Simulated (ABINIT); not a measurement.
The system is NbRu.

```xyz
2
Lattice="2.3289 -1.6371 0.0000 2.3289 1.6371 0.0000 -0.0145 0.0000 4.2371" Properties=species:S:1:pos:R:3 pbc="T T T"
Ru    2.3217    0.0000    2.1185
Nb    0.0000    0.0000    0.0000
```

The cell comes from a database or a generator and needn't be the stable form of this composition.

- Program: ABINIT 10.8.3 (patched build)
- Task: relaxation of cell and atoms
- Functional: LDA
- Potentials or basis: JTH PAW LDA v2.0
- Cutoff: 435 eV
- k mesh: 10 × 10 × 6
- Occupations: fermi-dirac, width 0.05 eV
- Spin: no spin polarisation

At the start: pressure -14.7 GPa; volume 16.15 Å³/atom.

Question: Where does the relaxation end?

Answer: Over 5 steps the energy falls by 50.6 meV/atom and the volume is 15.12 Å³/atom (-6.4 %); space group Cmmm (No. 65, to 0.05 Å).

The path:
| step | energy change (eV) | largest force (eV/Å) | pressure (GPa) | volume (Å³) |
| --- | --- | --- | --- | --- |
| 1 | 0.0000 | 0.0000 | -14.70 | 32.31 |
| 2 | -0.0897 | 0.0000 | -4.96 | 30.88 |
| 3 | -0.1001 | 0.0000 | 0.50 | 30.20 |
| 4 | -0.1007 | 0.0000 | 0.12 | 30.24 |
| 5 | -0.1011 | 0.0000 | -0.05 | 30.24 |

Final structure:
```xyz
2
Lattice="2.2618 -1.6075 0.0041 2.2618 1.6075 0.0041 -0.0067 0.0000 4.1585" Properties=species:S:1:pos:R:3 pbc="T T T"
Ru    2.2584    0.0000    2.0833
Nb    0.0000    0.0000    0.0000
```

Cost: the LDA cell relaxation behind this (2 atoms in its input) took 3.7 min on one thread of AMD EPYC 9R45 (Zen 5). Launch command: `abinit run.abi > log 2>&1`. The host was shared, so the time is rough.
